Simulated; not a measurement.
A plane-wave DFT run (scalar-relativistic PAW potentials unless the input names others): input and command.

```yaml
crystal:
  lattice:
    - [1.6878607288, -2.2575259885, 0.0]
    - [1.6878607288, 2.2575259885, 0.0]
    - [0.0, 0.0, 5.2402301824]
  atoms:
    - { symbol: h, position: [0.552231, 0.447769, 0.455764] }
    - { symbol: H, position: [0.447769, 0.552231, 0.955764] }
    - { symbol: F, position: [0.746914, 0.253086, 0.382236] }
    - { symbol: F, position: [0.253086, 0.746914, 0.882236] }
basis:
  ecutwfc: 500
kpoints:
  mp_grid: { grid: [8, 8, 6] }
hamiltonian:
  xc: r2scan
scf:
  occupations: { method: gaussian, width: 0.02 }
  max_iter: 50
output:
  forces: true
  eigenvalues: true
  stress: true
```

```bash
dft run input.yaml --threads 1 --pin off --max-ram 1331MiB --backend cpu --events-out ev --progress --plain --runs-dir out
```

Q: What is wrong with this input?

A: The program refuses it, because of an unknown element (crystal.atoms[0].symbol: "H" → "h"). With the sound run's settings it is accepted.

Abridged log:
```
Error: YAML parse error: error: line 7 column 17: `h` is not an element symbol (H … Og, case-exact)
 --> <input>:7:17
  |
5 |     - [0.0, 0.0, 5.2402301824]
6 |   atoms:
7 |     - { symbol: h, position: [0.552231, 0.447769, 0.455764] }
  |                 ^ `h` is not an element symbol (H … Og, case-exact)
8 |     - { symbol: H, position: [0.447769, 0.552231, 0.955764] }
9 |     - { symbol: F, position: [0.746914, 0.253086, 0.382236] }
  |
```